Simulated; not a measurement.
Hg3S2F2: field gradients at two levels of theory

Cell: a structure deposited in the COD, its atoms then relaxed with PBE in this cell.

```
Hg S F
1.0
    -4.07000    4.07000    4.07000
     4.07000   -4.07000    4.07000
     4.07000    4.07000   -4.07000
Hg S F
6 4 4
Direct
  0.25000 0.57874 0.32874
  0.75000 0.92126 0.17126
  0.32874 0.25000 0.57874
  0.17126 0.75000 0.92126
  0.57874 0.32874 0.25000
  0.92126 0.17126 0.75000
  0.58228 0.58228 0.58228
  0.50000 0.00000 0.91772
  0.91772 0.50000 0.00000
  0.00000 0.91772 0.50000
  0.06968 0.06968 0.06968
  0.50000 0.00000 0.43032
  0.43032 0.50000 0.00000
  0.00000 0.43032 0.50000
```

Sites (sets of like atoms) are named by element and the number of their first atom in this list.

First run. All values are calculated (DFT, PBE, plane waves and PAW, scalar-relativistic, 420 eV cutoff, Γ-centred 4×4×4 k-points, Fermi–Dirac smearing 0.02 eV), not measured.

```json
{"site": "Hg", "atom": "1", "V_zz (10²¹ V/m²)": "-44.8", "η": "0.39"}
{"site": "S", "atom": "7", "V_zz (10²¹ V/m²)": "-2.54", "η": "0.00"}
{"site": "F", "atom": "11", "V_zz (10²¹ V/m²)": "-1.90", "η": "0.00"}
```

Second run. The same atoms and settings, except that the functional is r2SCAN and the cutoff is 500 eV.

(1) What does the second run give?

## Answers

(1) 

```json
{"site": "Hg", "atom": "1", "V_zz": "-52.4", "η": "0.34", "change of V_zz": "-7.61"}
{"site": "S", "atom": "7", "V_zz": "-2.66", "η": "0.00", "change of V_zz": "-0.12"}
{"site": "F", "atom": "11", "V_zz": "-1.78", "η": "0.00", "change of V_zz": "+0.12"}
```

The largest change of V_zz is on Hg, from -44.8 to -52.4. In per cent, |V_zz| changes by +17 on Hg, +4 on S, -6 on F (all sites that start above 0.5).

Spin–orbit coupling is left out, which by the program's warning shifts gradients at and beside heavy atoms such as Hg by some per cent, and by up to a factor of two.

Run times: of two timed runs behind this (inputs of 14 atoms), the shorter took 57 s of wall time and the longer 60 s, on one thread of Arm Neoverse V1. Launch command: `dft run input.yaml --threads 1 --pin off --max-ram 2560MiB --backend cpu --events-out ev --progress --plain --runs-dir out`. The hosts were shared, and the program was a development build.
